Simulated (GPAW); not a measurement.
HgS: band structure with OLYP

Crystal: HgS.

```
CELL_PARAMETERS angstrom
3.94674 0.00000 0.00000
1.97337 3.41798 0.00000
1.97337 1.13933 3.22250
ATOMIC_POSITIONS crystal
Hg 0.00000 0.00000 0.00000
S 0.50000 0.50000 0.50000
```

Measurements of this composition are mostly on another form, of space group No. 152.

```json
{"Program": "GPAW 26.7.0", "Task": "band structure", "Functional": "OLYP", "Potentials or basis": "PAW data sets generated in the run's folder for this functional", "Cutoff": "600 eV", "Basis": "pw", "k mesh": "7 × 7 × 7", "Occupations": "fermi-dirac, width 0.05 eV", "Spin": "spin-orbit coupling, no magnetisation", "Eigensolver": "davidson", "Maxiter": "150", "Band path": "GXWKGLUWLK,UX", "Band points": "80", "spin axis theta (degrees)": "54.7", "spin axis phi (degrees)": "45", "Soc after scf": "second variation"}
```

- Pressure: 1.5 GPa
- Band gap along the path: none (metal or under the smearing width)

Levels at the corners of the path, in eV from the Fermi level:
```tsv
point	band 21	band 22	band 23	band 24	band 25	band 26	band 27	band 28
Γ	-1.17	-1.17	-1.17	-1.17	-0.58	-0.58	9.50	9.50
X	-2.54	-2.54	-2.28	-2.28	-1.37	-1.37	6.96	6.96
W	-3.25	-3.25	-3.06	-3.06	2.23	2.23	6.40	6.40
K	-3.52	-3.52	-1.46	-1.46	1.00	1.00	6.57	6.57
Γ	-1.17	-1.17	-1.17	-1.17	-0.58	-0.58	9.50	9.50
L	0.00	0.00	0.10	0.10	3.39	3.39	4.89	4.89
U	-3.52	-3.52	-1.46	-1.46	1.00	1.00	6.57	6.57
W	-3.25	-3.25	-3.06	-3.06	2.23	2.23	6.40	6.40
L	0.00	0.00	0.10	0.10	3.39	3.39	4.89	4.89
K	-3.52	-3.52	-1.46	-1.46	1.00	1.00	6.57	6.57
U	-3.52	-3.52	-1.46	-1.46	1.00	1.00	6.57	6.57
X	-2.54	-2.54	-2.28	-2.28	-1.37	-1.37	6.96	6.96
```

Wall time 59 s on 1 thread of Arm Neoverse V1, with other jobs on the host, peak memory 0.28 GiB.

Caveat: spin-orbit coupling was added after a scalar SCF, so levels and gaps hold it while energy, forces, pressure and moments don't; this program's spin-orbit splittings come out too wide for heavy elements.
